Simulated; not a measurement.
# ZrP: further runs on the relaxed cell, part 2 of 3

Aim: for ZrP, relax it again with other functionals.

DFT PBE, scalar-relativistic, plane waves, PAW. Steps at another level of theory say so in their titles or inputs.

## 3. The cell under PBE+D3(BJ)

Contents of input.yaml:

```yaml
crystal:
  lattice:
    - [3.7025898334, 0.0, 0.0]
    - [-1.8512949167, 3.2065368555, 0.0]
    - [0.0, 0.0, 12.586455519]
  atoms:
    - { symbol: Zr, position: [0.3333333333, 0.6666666667, 0.3841798821] }
    - { symbol: Zr, position: [0.6666666667, 0.3333333333, 0.8841798821] }
    - { symbol: Zr, position: [0.6666666667, 0.3333333333, 0.6158201179] }
    - { symbol: Zr, position: [0.3333333333, 0.6666666667, 0.1158201179] }
    - { symbol: P, position: [0.6666666667, 0.3333333333, 0.25] }
    - { symbol: P, position: [0.3333333333, 0.6666666667, 0.75] }
    - { symbol: P, position: [0.0, 0.0, 0.5] }
    - { symbol: P, position: [0.0, 0.0, 0.0] }
basis:
  ecutwfc: 420
kpoints:
  mp_grid: { grid: [12, 12, 4] }
hamiltonian:
  xc: pbe
  dispersion: d3bj
scf:
  occupations: { method: gaussian, width: 0.1 }
output:
  forces: true
  stress: true
  eigenvalues: true
relax:
  adjacent_minimum: "off"
  f_tol: 0.005
  max_steps: 50
  cell: { stress_tol: 0.05 }
```

Command:

```sh
$ dft run input.yaml --threads 2 --pin off --max-ram 5120MiB --backend cpu --events-out ev --progress --plain --runs-dir out
```

Log:

```text
Warning: RAYON_NUM_THREADS=2 ignored (pool sized by the plan → 2); use --threads N
Engine: dft, x86_64-unknown-linux-gnu
Pseudopotentials: kind: paw
Pseudopotential: Zr, paw, valence charge 12, recommended cutoff 420 eV (normal), Zr.paw
Pseudopotential: P, paw, valence charge 5, recommended cutoff 420 eV (normal), P.paw
Functional definition: PBE
  parameter kappa = 0.804
  parameter beta = 0.06672455060314922
  exchange = pbe_x(kappa = kappa, mu = beta*pi^2/3)
  correlation = pbe_c(beta = beta)
Crystal: 8 atoms, lattice volume = 149.433 Å³
Basis set: ecut = 420 eV, 2935 PW (Γ), exchange–correlation on 50×50×180 points (8 copies of the dense FFT grid, shifted against one another)
Bands: 42, of which v1, the nominal top of the filled ones, is band 34 counted from 1 (33 counted from 0)
Symmetry: 24 space group operations
Space group: P63/mmc (ITA 194), of the structure as read, at distance tolerance 5.3e-5 Å
k-points: 57 of 576
Non-local potential: Zr, projectors of the file, l = 0: 3, l = 1: 2, l = 2: 2, l = 3: 2
Non-local potential: P, projectors of the file, l = 0: 2, l = 1: 2, l = 2: 2
PAW form: soft (Blöchl's): semilocal exchange-correlation on the pseudo side does not see the compensation charge
PAW one-centre angular grid: Zr, 590 points (default); XC on 64 Gauss nodes
PAW one-centre angular grid: P, 110 points (default); XC on 64 Gauss nodes
Initial density: superposition of atomic densities (neutral atoms: chi_scale 0, normalization atom), corrected by the library's trained network
Initial wavefunctions: pseudopotential atomic-orbital guess
Functional: x = pbe(κ = 0.804, μ = 0.2195149727645171), c = pbe(β = 0.06672455060314922)
SCF iter   1: F=—  HF=-19773.601677 eV  |F-HF|=—  |Δ(HF+E_count)|=         —  Δρ=2.64e-3  dr2=2.83e-2  ethr=1.77e-3  ⟨swp⟩=6.8  Hψ=10653  notcnv=0
preconditioner: auto → Kerker (q_TF=auto, 2.393 Å⁻¹)  [metal: Δε(μ)=0.032 eV  Ē_g=6.468 eV  σ=0.100 eV  W_gap=0.18  n_scr=38 (ndim 8)  ℏωp=18.2 eV  f_vac=0.000  D(μ)=2.63/eV (n_scr^D=6)]
SCF iter   2: F=—  HF=-19773.598081 eV  |F-HF|=—  |Δ(HF+E_count)|=   3.60e-3  Δρ=1.48e-3  dr2=9.61e-3  ethr=4.16e-5  ⟨swp⟩=1.9  Hψ=3081  notcnv=0  defer=2
SCF iter   3: F=—  HF=-19773.597009 eV  |F-HF|=—  |Δ(HF+E_count)|=   1.07e-3  Δρ=3.70e-4  dr2=6.12e-4  ethr=1.41e-5  ⟨swp⟩=2.0  Hψ=2934  notcnv=0  defer=2
SCF iter   4: F=—  HF=-19773.596916 eV  |F-HF|=—  |Δ(HF+E_count)|=   9.33e-5  Δρ=9.85e-5  dr2=2.33e-5  ethr=9.00e-7  ⟨swp⟩=2.0  Hψ=3072  notcnv=0  defer=2
SCF iter   5: F=—  HF=-19773.596928 eV  |F-HF|=—  |Δ(HF+E_count)|=   1.22e-5  Δρ=2.63e-5  dr2=1.60e-6  ethr=3.42e-8  ⟨swp⟩=2.1  Hψ=3941  notcnv=0  defer=2
SCF iter   6: F=—  HF=-19773.596928 eV  |F-HF|=—  |Δ(HF+E_count)|=   1.83e-7  Δρ=7.39e-6  dr2=1.45e-7  ethr=2.35e-9  ⟨swp⟩=2.0  Hψ=3699  notcnv=0  defer=2
SCF iter   7: F=-19773.596928 eV  HF=-19773.596928 eV  |F-HF|=1.34e-9  |Δ(HF+E_count)|=   1.56e-8  Δρ=1.97e-6  dr2=6.92e-9  ethr=1.47e-10  ⟨swp⟩=11.1  Hψ=10174  notcnv=0
SCF 1 converged in 7 iterations: F = -19773.596928 eV  dr2 = 6.92e-9
relax step   1: F+E_penalty+E_count = -19773.59692816 eV  Δ(F+E_penalty+E_count) = +0.000e0 eV  max|allowed force component| = 5.674e-3 eV/Å  Δτ_max = 0.0000 Å  P = -4.565 GPa  Ω = 149.433 Å³  (7 SCF iters, dr2 threshold 1.00e-7 eV, accepted)
Crystal: 8 atoms, lattice volume = 139.036 Å³
Basis set: ecut = 420 eV, 2669 PW (Γ), exchange–correlation on 50×50×180 points (8 copies of the dense FFT grid, shifted against one another)
Initial density: handed on by an earlier stage of this run
Initial wavefunctions: those handed on with the density
iter 1 solved again at ethr=2.20e-5 eV; its pass at ethr=3.10e-3 eV (dr2=1.49e-2 eV) is discarded
SCF iter   1: F=—  HF=-19773.553487 eV  |F-HF|=—  |Δ(HF+E_count)|=         —  Δρ=2.63e-3  dr2=1.49e-2  ethr=2.20e-5  ⟨swp⟩=2.1  Hψ=12766  notcnv=0
preconditioner: auto → Kerker (q_TF=auto, 2.422 Å⁻¹)  [metal: Δε(μ)=0.018 eV  Ē_g=6.755 eV  σ=0.100 eV  W_gap=0.10  n_scr=38 (ndim 8)  ℏωp=18.9 eV  f_vac=0.000  D(μ)=2.21/eV (n_scr^D=6)]
SCF iter   2: F=—  HF=-19773.550767 eV  |F-HF|=—  |Δ(HF+E_count)|=   2.72e-3  Δρ=1.67e-3  dr2=6.24e-3  ethr=2.18e-5  ⟨swp⟩=1.0  Hψ=2395  notcnv=0
SCF iter   3: F=—  HF=-19773.549221 eV  |F-HF|=—  |Δ(HF+E_count)|=   1.55e-3  Δρ=3.04e-4  dr2=1.59e-4  ethr=9.18e-6  ⟨swp⟩=2.1  Hψ=3244  notcnv=0
SCF iter   4: F=—  HF=-19773.549249 eV  |F-HF|=—  |Δ(HF+E_count)|=   2.79e-5  Δρ=7.25e-5  dr2=8.77e-6  ethr=2.33e-7  ⟨swp⟩=2.1  Hψ=3443  notcnv=0
SCF iter   5: F=—  HF=-19773.549252 eV  |F-HF|=—  |Δ(HF+E_count)|=   3.04e-6  Δρ=1.95e-5  dr2=1.01e-6  ethr=1.18e-9  ⟨swp⟩=8.6  Hψ=10974  notcnv=0
SCF iter   6: F=-19773.549252 eV  HF=-19773.549252 eV  |F-HF|=4.48e-8  |Δ(HF+E_count)|=   2.72e-7  Δρ=4.55e-6  dr2=7.83e-8  ethr=1.18e-9  ⟨swp⟩=4.1  Hψ=7380  notcnv=0
SCF 2 converged in 6 iterations: F = -19773.549252 eV  dr2 = 7.83e-8
relax step   2: F+E_penalty+E_count = -19773.54925186 eV  Δ(F+E_penalty+E_count) = +4.768e-2 eV  max|allowed force component| = 4.758e-1 eV/Å  Δτ_max = 0.0249 Å  P = +6.130 GPa  Ω = 139.036 Å³  energy of the carried Pulay correction = +1.759e-3 eV  (6 SCF iters, dr2 threshold 8.00e-7 eV, rejected (line search))
Crystal: 8 atoms, lattice volume = 144.936 Å³
Basis set: ecut = 420 eV, 2789 PW (Γ), exchange–correlation on 50×50×180 points (8 copies of the dense FFT grid, shifted against one another)
iter 1 solved again at ethr=2.87e-5 eV; its pass at ethr=3.10e-3 eV (dr2=1.95e-2 eV) is discarded
SCF iter   1: F=—  HF=-19773.673503 eV  |F-HF|=—  |Δ(HF+E_count)|=         —  Δρ=2.24e-3  dr2=1.93e-2  ethr=2.87e-5  ⟨swp⟩=1.5  Hψ=12461  notcnv=0
preconditioner: auto → Kerker (q_TF=auto, 2.405 Å⁻¹)  [metal: Δε(μ)=0.022 eV  Ē_g=6.611 eV  σ=0.100 eV  W_gap=0.12  n_scr=38 (ndim 8)  ℏωp=18.5 eV  f_vac=0.000  D(μ)=2.45/eV (n_scr^D=6)]
SCF iter   2: F=—  HF=-19773.670717 eV  |F-HF|=—  |Δ(HF+E_count)|=   2.79e-3  Δρ=1.36e-3  dr2=7.39e-3  ethr=2.84e-5  ⟨swp⟩=1.2  Hψ=2409  notcnv=0
SCF iter   3: F=—  HF=-19773.669078 eV  |F-HF|=—  |Δ(HF+E_count)|=   1.64e-3  Δρ=2.59e-4  dr2=2.00e-4  ethr=1.09e-5  ⟨swp⟩=2.0  Hψ=3042  notcnv=0
SCF iter   4: F=—  HF=-19773.669059 eV  |F-HF|=—  |Δ(HF+E_count)|=   1.96e-5  Δρ=6.78e-5  dr2=5.50e-6  ethr=2.93e-7  ⟨swp⟩=2.0  Hψ=3323  notcnv=0
SCF iter   5: F=—  HF=-19773.669075 eV  |F-HF|=—  |Δ(HF+E_count)|=   1.66e-5  Δρ=1.24e-5  dr2=1.82e-7  ethr=8.09e-9  ⟨swp⟩=2.0  Hψ=3356  notcnv=0
SCF iter   6: F=—  HF=-19773.669076 eV  |F-HF|=—  |Δ(HF+E_count)|=   1.21e-7  Δρ=2.32e-6  dr2=7.26e-9  ethr=2.67e-10  ⟨swp⟩=2.0  Hψ=4382  notcnv=0
SCF iter   7: F=—  HF=-19773.669076 eV  |F-HF|=—  |Δ(HF+E_count)|=   1.67e-9  Δρ=5.50e-7  dr2=4.71e-10  ethr=1.07e-11  ⟨swp⟩=2.0  Hψ=3468  notcnv=0
SCF iter   8: F=-19773.669076 eV  HF=-19773.669076 eV  |F-HF|=0.00e0  |Δ(HF+E_count)|=  8.73e-11  Δρ=1.01e-7  dr2=1.41e-11  ethr=1.00e-12  ⟨swp⟩=7.3  Hψ=10305  notcnv=0
SCF 3 converged in 8 iterations: F = -19773.669076 eV  dr2 = 1.41e-11
relax step   3: F+E_penalty+E_count = -19773.66907552 eV  Δ(F+E_penalty+E_count) = -7.215e-2 eV  max|allowed force component| = 1.763e-2 eV/Å  Δτ_max = 0.0014 Å  P = -0.454 GPa  Ω = 144.936 Å³  energy of the carried Pulay correction = +7.456e-4 eV  (8 SCF iters, accepted)
Crystal: 8 atoms, lattice volume = 144.467 Å³
Basis set: ecut = 420 eV, 2801 PW (Γ), exchange–correlation on 50×50×180 points (8 copies of the dense FFT grid, shifted against one another)
iter 1 solved again at ethr=2.41e-7 eV; its pass at ethr=3.10e-3 eV (dr2=1.64e-4 eV) is discarded
SCF iter   1: F=—  HF=-19773.669761 eV  |F-HF|=—  |Δ(HF+E_count)|=         —  Δρ=2.98e-4  dr2=1.72e-4  ethr=2.41e-7  ⟨swp⟩=3.3  Hψ=12368  notcnv=0
preconditioner: auto → Kerker (q_TF=auto, 2.406 Å⁻¹)  [metal: Δε(μ)=0.022 eV  Ē_g=6.620 eV  σ=0.100 eV  W_gap=0.12  n_scr=38 (ndim 8)  ℏωp=18.5 eV  f_vac=0.000  D(μ)=2.44/eV (n_scr^D=6)]
SCF iter   2: F=—  HF=-19773.669737 eV  |F-HF|=—  |Δ(HF+E_count)|=   2.37e-5  Δρ=1.79e-4  dr2=6.97e-5  ethr=2.41e-7  ⟨swp⟩=1.0  Hψ=2395  notcnv=0
SCF iter   3: F=—  HF=-19773.669713 eV  |F-HF|=—  |Δ(HF+E_count)|=   2.47e-5  Δρ=2.89e-5  dr2=2.07e-6  ethr=1.02e-7  ⟨swp⟩=2.0  Hψ=3375  notcnv=0
SCF iter   4: F=-19773.669712 eV  HF=-19773.669712 eV  |F-HF|=6.69e-8  |Δ(HF+E_count)|=   1.99e-7  Δρ=9.17e-6  dr2=1.95e-7  ethr=1.18e-9  ⟨swp⟩=7.8  Hψ=9798  notcnv=0
SCF 4 converged in 4 iterations: F = -19773.669712 eV  dr2 = 1.95e-7
relax step   4: F+E_penalty+E_count = -19773.66971235 eV  Δ(F+E_penalty+E_count) = -6.368e-4 eV  max|allowed force component| = 6.277e-3 eV/Å  Δτ_max = 0.0008 Å  P = +0.064 GPa  Ω = 144.467 Å³  energy of the carried Pulay correction = +8.247e-4 eV  (4 SCF iters, dr2 threshold 8.00e-7 eV, accepted)
Crystal: 8 atoms, lattice volume = 144.513 Å³
iter 1 solved again at ethr=6.97e-8 eV; its pass at ethr=3.10e-3 eV (dr2=4.74e-5 eV) is discarded
SCF iter   1: F=—  HF=-19773.669958 eV  |F-HF|=—  |Δ(HF+E_count)|=         —  Δρ=1.54e-4  dr2=4.94e-5  ethr=6.97e-8  ⟨swp⟩=3.3  Hψ=12360  notcnv=0
preconditioner: auto → Kerker (q_TF=auto, 2.406 Å⁻¹)  [metal: Δε(μ)=0.014 eV  Ē_g=6.618 eV  σ=0.100 eV  W_gap=0.08  n_scr=38 (ndim 8)  ℏωp=18.5 eV  f_vac=0.000  D(μ)=2.44/eV (n_scr^D=6)]
SCF iter   2: F=—  HF=-19773.669962 eV  |F-HF|=—  |Δ(HF+E_count)|=   3.59e-6  Δρ=9.05e-5  dr2=1.90e-5  ethr=6.97e-8  ⟨swp⟩=1.1  Hψ=2400  notcnv=0
SCF iter   3: F=—  HF=-19773.669955 eV  |F-HF|=—  |Δ(HF+E_count)|=   6.91e-6  Δρ=1.24e-5  dr2=5.41e-7  ethr=2.80e-8  ⟨swp⟩=2.0  Hψ=3424  notcnv=0
SCF iter   4: F=-19773.669955 eV  HF=-19773.669955 eV  |F-HF|=2.02e-8  |Δ(HF+E_count)|=   1.21e-7  Δρ=4.97e-6  dr2=5.42e-8  ethr=3.16e-10  ⟨swp⟩=7.2  Hψ=9373  notcnv=0
SCF 5 converged in 4 iterations: F = -19773.669955 eV  dr2 = 5.42e-8
relax step   5: F+E_penalty+E_count = -19773.66995460 eV  Δ(F+E_penalty+E_count) = -2.423e-4 eV  max|allowed force component| = 5.336e-3 eV/Å  Δτ_max = 0.0003 Å  P = -0.010 GPa  Ω = 144.513 Å³  energy of the carried Pulay correction = +8.168e-4 eV  (4 SCF iters, dr2 threshold 2.15e-7 eV, accepted)
Crystal: 8 atoms, lattice volume = 144.504 Å³
iter 1 solved again at ethr=6.36e-9 eV; its pass at ethr=3.10e-3 eV (dr2=4.32e-6 eV) is discarded
SCF iter   1: F=—  HF=-19773.669946 eV  |F-HF|=—  |Δ(HF+E_count)|=         —  Δρ=2.58e-5  dr2=4.11e-6  ethr=6.36e-9  ⟨swp⟩=2.0  Hψ=9839  notcnv=0
preconditioner: auto → Kerker (q_TF=auto, 2.406 Å⁻¹)  [metal: Δε(μ)=0.013 eV  Ē_g=6.619 eV  σ=0.100 eV  W_gap=0.07  n_scr=38 (ndim 8)  ℏωp=18.5 eV  f_vac=0.000  D(μ)=2.44/eV (n_scr^D=6)]
SCF iter   2: F=—  HF=-19773.669960 eV  |F-HF|=—  |Δ(HF+E_count)|=   1.33e-5  Δρ=1.44e-5  dr2=1.51e-6  ethr=6.04e-9  ⟨swp⟩=1.2  Hψ=2440  notcnv=0
SCF iter   3: F=—  HF=-19773.669959 eV  |F-HF|=—  |Δ(HF+E_count)|=   3.10e-7  Δρ=2.93e-6  dr2=4.12e-8  ethr=2.22e-9  ⟨swp⟩=2.0  Hψ=3089  notcnv=0
SCF iter   4: F=-19773.669959 eV  HF=-19773.669959 eV  |F-HF|=7.64e-10  |Δ(HF+E_count)|=   9.08e-9  Δρ=7.94e-7  dr2=1.62e-9  ethr=2.62e-12  ⟨swp⟩=4.1  Hψ=10300  notcnv=0
SCF 6 converged in 4 iterations: F = -19773.669959 eV  dr2 = 1.62e-9
relax step   6: F+E_penalty+E_count = -19773.66995946 eV  Δ(F+E_penalty+E_count) = -4.863e-6 eV  max|allowed force component| = 1.345e-4 eV/Å  Δτ_max = 0.0003 Å  P = -0.000 GPa  Ω = 144.504 Å³  energy of the carried Pulay correction = +8.184e-4 eV  (4 SCF iters, dr2 threshold 1.78e-9 eV, accepted)
Initial wavefunctions: pseudopotential atomic-orbital guess (no wavefunctions were taken with the density)
iter 1 solved again at ethr=1.84e-8 eV; its pass at ethr=3.10e-3 eV (dr2=1.25e-5 eV) is discarded
SCF iter   1: F=—  HF=-19773.669222 eV  |F-HF|=—  |Δ(HF+E_count)|=         —  Δρ=3.35e-5  dr2=1.81e-7  ethr=1.84e-8  ⟨swp⟩=5.0  Hψ=18344  notcnv=0
preconditioner: auto → Kerker (q_TF=auto, 2.406 Å⁻¹)  [metal: Δε(μ)=0.013 eV  Ē_g=6.619 eV  σ=0.100 eV  W_gap=0.08  n_scr=38 (ndim 8)  ℏωp=18.5 eV  f_vac=0.000  D(μ)=2.44/eV (n_scr^D=6)]
SCF iter   2: F=—  HF=-19773.669236 eV  |F-HF|=—  |Δ(HF+E_count)|=   1.42e-5  Δρ=1.77e-5  dr2=4.95e-8  ethr=2.67e-10  ⟨swp⟩=2.9  Hψ=4481  notcnv=0
SCF iter   3: F=—  HF=-19773.669236 eV  |F-HF|=—  |Δ(HF+E_count)|=   1.78e-7  Δρ=7.23e-7  dr2=3.28e-10  ethr=7.28e-11  ⟨swp⟩=2.0  Hψ=4346  notcnv=0
SCF iter   4: F=-19773.669236 eV  HF=-19773.669236 eV  |F-HF|=1.46e-11  |Δ(HF+E_count)|=  1.09e-10  Δρ=9.57e-8  dr2=3.68e-11  ethr=1.00e-12  ⟨swp⟩=8.3  Hψ=9826  notcnv=0
SCF 7 converged in 4 iterations: F = -19773.669236 eV  dr2 = 3.68e-11
relax step   7: F+E_penalty+E_count = -19773.66923592 eV  Δ(F+E_penalty+E_count) = +7.235e-4 eV  max|allowed force component| = 3.534e-5 eV/Å  Δτ_max = 0.0000 Å  P = -0.006 GPa  Ω = 144.504 Å³  stress off target by 6.73e-3 GPa  SCF on the basis re-selected at this cell (its energy is not comparable with the rows above)  (4 SCF iters)
basis re-selected at this cell: Δ(F+E_penalty+E_count) = +7.235e-4 eV, ΔP = -0.006 GPa vs the last step (what re-selecting the basis moved, of the pressure what is left beyond the Pulay correction that the steps carried, after the strain that the cell walked since its last selection, with what the two solves' SCF thresholds leave and, on support functions, any second-order correction that the steps lacked; it is no measure of the basis error at this ecutwfc). This SCF's stress stands 6.73e-3 GPa from its target on what of the cell is left free (relax.cell.stress_tol is 5.00e-2 GPa) and its largest allowed force component is 3.53e-5 eV/Å (relax.f_tol is 5.00e-3 eV/Å): within both
SCF converged after 4 iterations
Free energy (F): -19773.669236 eV
Harris-Foulkes:  -19773.669236 eV  (|F-HF|=1.46e-11)
Internal energy: -19773.657056 eV  (E = F + TS)
E sigma→0 (E₀):  -19773.663146 eV
Entropy (-TS):   -0.012180 eV (-1.522 meV/atom)
Fermi energy:    13.494509 eV
--- Per-component energies (eV) ---
  E_band       = -303.878039
  E_kinetic    = 1630.564516
  E_local      = -2821.390187  (includes V_loc(G=0)·N_el)
  E_nonlocal   = 452.560220
  E_hartree    = 903.061834
  E_xc         = -903.210339
  E_vxc        = -1021.002481  (∫ρ·V_xc dr)
  E_paw        = -14093.159021  (= ΣΔE_a)
  E_vpaw       = -350.733746  (= ΣTr[D̂ρ^β])
  E_aug_tail   = 0.000110  (compensation charges beyond the density's cutoff)
  E_ewald      = -4937.834396
  E_disp       = -4.249793  (pairwise vdW)
  E_smearing   = -0.012180  (= −TS)
  E_closure    = 0.000000  (closes the sum)
  Σ components = -19773.669236   (vs F -19773.669236, Δ=0.00e0)
--- Forces (eV/Å), atoms counted from 1 ---
  atom   1  Zr     0.00000000     0.00000000     0.00003534
  atom   2  Zr    -0.00000000     0.00000000     0.00003534
  atom   3  Zr    -0.00000000     0.00000000    -0.00003534
  atom   4  Zr     0.00000000     0.00000000    -0.00003534
  atom   5  P      0.00000000     0.00000000     0.00000000
  atom   6  P      0.00000000    -0.00000000     0.00000000
  atom   7  P      0.00000000     0.00000000     0.00000000
  atom   8  P      0.00000000     0.00000000     0.00000000
  max |Σ_I F_I| component: 5.46e-17 eV/Å
--- Stress (GPa, compression-positive) ---
       -0.006729       0.000000      -0.000000
       -0.000000      -0.006729      -0.000000
       -0.000000      -0.000000      -0.005161
  P = ⅓ Tr σ = -0.0062 GPa (-0.062 kbar)
--- Band table (eV; the first three rows and the last of 57) ---
  k-point 0: bands = ["-35.6192", "-35.6041", "-35.5984", "-35.5833", "-13.9432", "-13.7429", "-13.7192", "-13.6235", "-13.6235", "-13.6033", "-13.6033", "-13.5980", "-13.5980", "-13.5776", "-13.5776", "-13.5093", "1.1989", "1.8805", "2.3682", "3.4686", "7.2669", "8.9601", "9.8315", "9.8315", "9.9690", "10.3377", "10.3377", "11.3509", "11.3509", "12.2620", "12.9616", "13.1925", "13.1925", "13.2871", "13.2871", "13.4919", "13.4919", "14.2179", "14.2179", "14.5786", "14.5902", "14.6714"]
  k-point 1: bands = ["-35.6179", "-35.6086", "-35.5939", "-35.5847", "-13.9275", "-13.8141", "-13.6467", "-13.6218", "-13.6218", "-13.6097", "-13.6097", "-13.5915", "-13.5915", "-13.5794", "-13.5794", "-13.5265", "1.2581", "1.6850", "2.6152", "3.3356", "7.4492", "8.5389", "9.8806", "9.8806", "10.2177", "10.2177", "10.4296", "11.5759", "11.5759", "11.8679", "12.7216", "12.7216", "13.2394", "13.2483", "13.2483", "13.5995", "13.5995", "14.0951", "14.5400", "14.5400", "14.9704", "14.9704"]
  k-point 2: bands = ["-35.6141", "-35.6141", "-35.5884", "-35.5884", "-13.8823", "-13.8823", "-13.6169", "-13.6169", "-13.6169", "-13.6169", "-13.5843", "-13.5843", "-13.5843", "-13.5843", "-13.5751", "-13.5751", "1.4291", "1.4291", "3.0071", "3.0071", "7.9229", "7.9229", "10.0209", "10.0209", "10.0209", "10.0209", "11.1701", "11.1701", "12.0836", "12.0836", "12.0836", "12.0836", "13.4058", "13.4058", "13.4058", "13.4058", "13.6546", "13.6546", "15.1472", "15.1472", "15.1472", "15.1472"]
  k-point 56: bands = ["-35.5858", "-35.5858", "-35.5713", "-35.5713", "-13.8410", "-13.8410", "-13.8221", "-13.8221", "-13.8127", "-13.8127", "-13.7449", "-13.7449", "-13.6991", "-13.6991", "-13.5567", "-13.5567", "2.8989", "2.8989", "3.5182", "3.5182", "8.4561", "8.4561", "8.8767", "8.8767", "9.0273", "9.0273", "9.9524", "9.9524", "10.0484", "10.0484", "10.4884", "10.4884", "13.8820", "13.8820", "14.4467", "14.4467", "14.7786", "14.7786", "16.1372", "16.1372", "16.2326", "16.2326"]
--- Relaxed structure (6 steps of the walk, 5 accepted, 1 SCFs on fresh bases) ---
  F+E_penalty+E_count = -19773.66923592 eV   max|allowed force component| = 3.534e-5 eV/Å   (the final SCF, on the basis selected at the relaxed cell)
  cell:  # Å, volume = 144.5040 Å³
    - [3.6567806762056145, 0.0, 0.0]
    - [-1.8283903381028073, 3.1668649616621, 0.0]
    - [0.0, 0.0, 12.478184604305707]
  atoms:
    - { symbol: Zr, position: [0.33333333333333337, 0.6666666666666667, 0.3840030569966788] }
    - { symbol: Zr, position: [0.6666666666666666, 0.33333333333333337, 0.8840030569966789] }
    - { symbol: Zr, position: [0.6666666666666666, 0.33333333333333337, 0.6159969430033212] }
    - { symbol: Zr, position: [0.33333333333333337, 0.6666666666666667, 0.11599694300332108] }
    - { symbol: P, position: [0.6666666666666666, 0.33333333333333337, 0.25] }
    - { symbol: P, position: [0.33333333333333337, 0.6666666666666667, 0.7500000000000001] }
    - { symbol: P, position: [-3.793626613304301e-34, -1.6298241332223482e-34, 0.5] }
    - { symbol: P, position: [-3.290113033022215e-34, -1.5547458622101864e-34, -2.153509720923485e-21] }
```

It took 73 s on 2 threads of Intel Xeon Platinum 8259CL at 2.50GHz (Skylake/Cascade Lake), shared host; peak memory 0.67 GiB.

Relaxation path:

| step | E - E(step 1) (eV/cell) | largest force component (eV/Å) | pressure (GPa) | volume (Å³) |
| --- | --- | --- | --- | --- |
| 1 | 0.0000 | 0.0057 | -4.57 | 149.43 |
| 2 | 0.0477 | 0.4758 | 6.13 | 139.04 |
| 3 | -0.0721 | 0.0176 | -0.45 | 144.94 |
| 4 | -0.0728 | 0.0063 | 0.06 | 144.47 |
| 5 | -0.0730 | 0.0053 | -0.01 | 144.51 |
| 6 | -0.0730 | 0.0001 | 0.00 | 144.50 |
| 7 | -0.0723 | 0.0000 | -0.01 | 144.50 |

Step 1 is the start. Step 7 repeats the geometry before it on a plane-wave basis chosen anew for that cell, so its energy need not be comparable with the rows above. Step 2 was tried and not accepted.

|  | before | after | change |
| --- | --- | --- | --- |
| a (Å) | 3.703 | 3.657 | -1.2 % |
| b (Å) | 3.703 | 3.657 | -1.2 % |
| c (Å) | 12.586 | 12.478 | -0.9 % |
| volume (Å³/atom) | 18.68 | 18.06 | -3.3 % |
| shortest distance (Å) | 2.587 | 2.560 | -1.1 % |
| space group (0.01 Å) | P6_3/mmc | P6_3/mmc | same |

The run keeps the 24 symmetry operations of the start, so it could not have lowered the symmetry.

(Continued in part 3 of 3.)
